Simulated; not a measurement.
## LaN: equation of state with PBEsol

Crystal: LaN.

```xyz
4
Lattice="4.4585 0.0000 0.0000 0.0000 4.4585 0.0000 0.0000 0.0000 3.7561" Properties=species:S:1:pos:R:3 pbc="T T T"
La    0.0000    2.2292    2.7739
La    2.2292    0.0000    0.9822
N     0.0000    0.0000    0.0000
N     2.2292    2.2292    0.0000
```

The cell comes from a database or a generator and needn't be the stable form of this composition.

| Quantity | Value |
| --- | --- |
| Program | unnamed code |
| Task | equation of state |
| Functional | PBEsol |
| Potentials or basis | all-electron LAPW, scalar-relativistic |
| Basis error allowed | 0.001 eV/atom |
| k mesh | 6 × 6 × 7 |
| Occupations | fermi-dirac, width 0.05 eV |
| Spin | no spin polarisation |

```
Equilibrium volume                        : 17.98 Å³/atom
Bulk modulus at fixed shape and positions : 118 GPa
Pressure derivative of the bulk modulus   : 4.1
```

Energy against volume, from the lowest point:
| volume (Å³/atom) | energy (meV/atom) |
| --- | --- |
| 17.546 | 3.88 |
| 17.919 | 0.00 |
| 18.293 | 1.93 |
| 18.666 | 9.08 |
| 19.039 | 20.95 |
| 19.413 | 37.05 |
| 19.786 | 56.98 |

All runs of the series together: 72 s on 4 threads of Arm Neoverse V1, on a shared host.

Caveat: the cell was scaled at fixed shape and fractional positions, which overstates the stiffness of a crystal with free parameters, most of all of layers and chains. Spin-orbit coupling is left out, which matters for the levels of La.
